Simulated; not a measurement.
MgPd3:

```
Pd Mg
1.0
     3.93603    0.00000    0.00000
     0.00000    3.93603    0.00000
     0.00000    0.00000    3.93603
Pd Mg
3 1
Direct
  0.50000 0.00000 0.50000
  0.50000 0.50000 0.00000
  0.00000 0.50000 0.50000
  0.00000 0.00000 0.00000
```

The cell comes from a database or a generator and needn't be the stable form of this composition.

Below is the output of the program for this cell. Logs are shortened: lines on timing, memory, paths and dates and some standing lists are left out, and cuts for length are marked.

```text
Warning: RAYON_NUM_THREADS=2 ignored (pool sized by the plan → 2); use --threads N
Engine: dft, aarch64-unknown-linux-gnu
Pseudopotentials: kind: paw
Pseudopotential: Pd, paw, valence charge 18, recommended cutoff 420 eV (normal), Pd.paw
Pseudopotential: Mg, paw, valence charge 10, recommended cutoff 420 eV (normal), Mg.paw
Functional definition: PBE
  parameter kappa = 0.804
  parameter beta = 0.06672455060314922
  exchange = pbe_x(kappa = kappa, mu = beta*pi^2/3)
  correlation = pbe_c(beta = beta)
Crystal: 4 atoms, lattice volume = 60.978 Å³
Basis set: ecut = 420 eV, 1213 PW (Γ), exchange–correlation on 54×54×54 points (8 copies of the dense FFT grid, shifted against one another)
Bands: 39, of which v1, the nominal top of the filled ones, is band 32 counted from 1 (31 counted from 0)
Symmetry: 48 space group operations
Space group: Pm-3m (ITA 221), of the structure as read, at distance tolerance 3.9e-5 Å
k-points: 20 of 343
Non-local potential: Pd, projectors of the file, l = 0: 2, l = 1: 2, l = 2: 2, l = 3: 1
Non-local potential: Mg, projectors of the file, l = 0: 3, l = 1: 2, l = 2: 1
PAW form: soft (Blöchl's): semilocal exchange-correlation on the pseudo side does not see the compensation charge
PAW one-centre angular grid: Pd, 590 points (default); XC on 64 Gauss nodes
PAW one-centre angular grid: Mg, 110 points (default); XC on 64 Gauss nodes
Initial density: superposition of atomic densities (neutral atoms: chi_scale 0, normalization atom), corrected by the library's trained network
Initial wavefunctions: pseudopotential atomic-orbital guess
Functional: x = pbe(κ = 0.804, μ = 0.2195149727645171), c = pbe(β = 0.06672455060314922)
SCF iter   1: F=—  HF=-22844.242495 eV  |F-HF|=—  |Δ(HF+E_count)|=         —  Δρ=5.23e-3  dr2=4.67e-3  ethr=1.77e-3  ⟨swp⟩=6.2  Hψ=3018  notcnv=0  defer=1
preconditioner: auto → Kerker (q_TF=auto, 2.750 Å⁻¹)  [metal: Δε(μ)=0.011 eV  Ē_g=8.436 eV  σ=0.050 eV  W_gap=0.06  n_scr=18 (ndim 8)  ℏωp=26.9 eV  f_vac=0.000  D(μ)=5.01/eV (n_scr^D=56)]
SCF iter   2: F=—  HF=-22844.242461 eV  |F-HF|=—  |Δ(HF+E_count)|=   3.42e-5  Δρ=2.60e-3  dr2=9.66e-4  ethr=7.29e-6  ⟨swp⟩=1.3  Hψ=995  notcnv=0  defer=7
SCF iter   3: F=—  HF=-22844.242443 eV  |F-HF|=—  |Δ(HF+E_count)|=   1.83e-5  Δρ=3.74e-4  dr2=7.01e-5  ethr=1.51e-6  ⟨swp⟩=1.3  Hψ=773  notcnv=0  defer=7
SCF iter   4: F=—  HF=-22844.242489 eV  |F-HF|=—  |Δ(HF+E_count)|=   4.62e-5  Δρ=1.10e-4  dr2=1.58e-5  ethr=1.10e-7  ⟨swp⟩=1.8  Hψ=930  notcnv=0  defer=7
SCF iter   5: F=—  HF=-22844.242484 eV  |F-HF|=—  |Δ(HF+E_count)|=   5.02e-6  Δρ=2.70e-5  dr2=5.66e-7  ethr=2.47e-8  ⟨swp⟩=2.1  Hψ=1065  notcnv=0  defer=7
SCF iter   6: F=-22844.242484 eV  HF=-22844.242484 eV  |F-HF|=4.32e-8  |Δ(HF+E_count)|=   8.88e-8  Δρ=7.89e-6  dr2=4.82e-8  ethr=1.56e-10  ⟨swp⟩=7.1  Hψ=2955  notcnv=0
SCF 1 converged in 6 iterations: F = -22844.242484 eV  dr2 = 4.82e-8
  greatest PAW one-centre occupation: 1.000 electrons in one spin orbital (limit 2), on the Mg atom at site 3 (counted from 0), in its partial waves of l = 0
SCF converged after 6 iterations
Free energy (F): -22844.242484 eV
Harris-Foulkes:  -22844.242484 eV  (|F-HF|=4.32e-8)
Internal energy: -22844.203417 eV  (E = F + TS)
E sigma→0 (E₀):  -22844.222950 eV
Entropy (-TS):   -0.039067 eV (-9.767 meV/atom)
Fermi energy:    16.456654 eV
--- Per-component energies (eV) ---
  E_band       = -826.847675
  E_kinetic    = 1622.453777
  E_local      = -7189.118186  (includes V_loc(G=0)·N_el)
  E_nonlocal   = 746.064293
  E_hartree    = 2843.199790
  E_xc         = -537.165832
  E_vxc        = -675.094068  (∫ρ·V_xc dr)
  E_paw        = -11543.717919  (= ΣΔE_a)
  E_vpaw       = -1017.564569  (= ΣTr[D̂ρ^β])
  E_aug_tail   = 0.000571  (compensation charges beyond the density's cutoff)
  E_ewald      = -8785.919910
  E_smearing   = -0.039067  (= −TS)
  E_closure    = -0.000000  (closes the sum)
  Σ components = -22844.242484   (vs F -22844.242484, Δ=0.00e0)
--- Forces (eV/Å), atoms counted from 1 ---
  atom   1  Pd     0.00000000    -0.00000000    -0.00000000
  atom   2  Pd     0.00000000    -0.00000000    -0.00000000
  atom   3  Pd     0.00000000     0.00000000     0.00000000
  atom   4  Mg     0.00000000     0.00000000     0.00000000
  max |Σ_I F_I| component: 9.61e-29 eV/Å
--- Stress (GPa, compression-positive) ---
        3.499672       0.000000       0.000000
        0.000000       3.499672       0.000000
        0.000000       0.000000       3.499672
  P = ⅓ Tr σ = 3.4997 GPa (34.997 kbar)
--- Band table (eV; the first three rows and the last of 20) ---
  k-point 0: bands = ["-67.5156", "-67.4684", "-67.4684", "-58.3862", "-33.3543", "-33.3543", "-33.3543", "-33.2124", "-33.2124", "-33.2124", "-33.1039", "-33.1039", "-33.1039", "-25.1421", "-25.1421", "-25.1421", "9.2713", "11.2861", "12.1817", "12.1817", "12.1817", "12.2626", "12.2626", "14.6672", "14.6672", "14.6672", "15.7198", "15.7198", "16.3529", "16.7295", "16.7295", "16.7295", "19.0284", "19.0284", "19.0284", "24.5160", "24.5160", "25.9329", "28.1379"]
  k-point 1: bands = ["-67.5135", "-67.4705", "-67.4684", "-58.3862", "-33.3474", "-33.3474", "-33.3429", "-33.2143", "-33.2143", "-33.2129", "-33.1165", "-33.1090", "-33.1090", "-25.1426", "-25.1422", "-25.1422", "9.5003", "11.4227", "12.2390", "12.2679", "12.2861", "12.2861", "12.4293", "14.5856", "14.5927", "14.5927", "15.5517", "15.7225", "16.2090", "16.2319", "16.2319", "16.7299", "18.0359", "19.6917", "19.6917", "24.4902", "24.9281", "26.6047", "27.8201"]
  k-point 2: bands = ["-67.5079", "-67.4761", "-67.4684", "-58.3862", "-33.3294", "-33.3294", "-33.3107", "-33.2207", "-33.2207", "-33.2140", "-33.1513", "-33.1207", "-33.1207", "-25.1437", "-25.1425", "-25.1425", "10.1505", "11.7750", "12.2363", "12.3837", "12.5825", "12.5825", "12.8792", "14.3786", "14.3786", "14.3866", "15.1118", "15.4502", "15.4502", "15.6530", "15.8816", "16.3047", "16.7307", "21.0233", "21.0233", "24.4179", "24.8671", "26.2753", "26.2753"]
  k-point 19: bands = ["-67.4856", "-67.4832", "-67.4832", "-58.3862", "-33.4102", "-33.3346", "-33.3338", "-33.3338", "-33.1339", "-33.1339", "-33.1312", "-33.1095", "-33.1095", "-25.1431", "-25.1429", "-25.1429", "11.2978", "11.9802", "12.1391", "12.1391", "13.6111", "13.6111", "13.7561", "14.3468", "14.6906", "14.6906", "14.9779", "14.9779", "15.7833", "15.7833", "16.1793", "16.4167", "17.4306", "17.4306", "17.4480", "21.9560", "21.9560", "22.4995", "23.1128"]
```

Task: What input gives this log?

Result: Single point with PBE, no spin polarisation. The files as run (others can give the same):

input.yaml
```yaml
crystal:
  lattice:
    - [3.93603295, 0.0, 0.0]
    - [0.0, 3.93603295, 0.0]
    - [0.0, 0.0, 3.93603295]
  atoms:
    - { symbol: Pd, position: [0.5, 0.0, 0.5] }
    - { symbol: Pd, position: [0.5, 0.5, 0.0] }
    - { symbol: Pd, position: [0.0, 0.5, 0.5] }
    - { symbol: Mg, position: [0.0, 0.0, 0.0] }
hamiltonian:
  xc: pbe
  pseudopotentials: { kind: paw }
kpoints:
  mp_grid: { grid: [7, 7, 7] }
scf:
  occupations: { method: fermi_dirac, width: 0.05 }
output:
  forces: true
  stress: true
  eigenvalues: true
```

Potentials or basis: built-in PAW.
Command:
```sh
$ dft run input.yaml --threads 2 --pin off --max-ram 5120MiB --backend cpu --events-out ev --progress --plain --runs-dir out
```

Time and hardware: the PBE single point behind this (4 atoms in its input) took 1.3 s of wall time on 2 threads of Arm Neoverse V1, with a peak memory of 0.3 GiB. The host was shared with other jobs. The program was a development build.
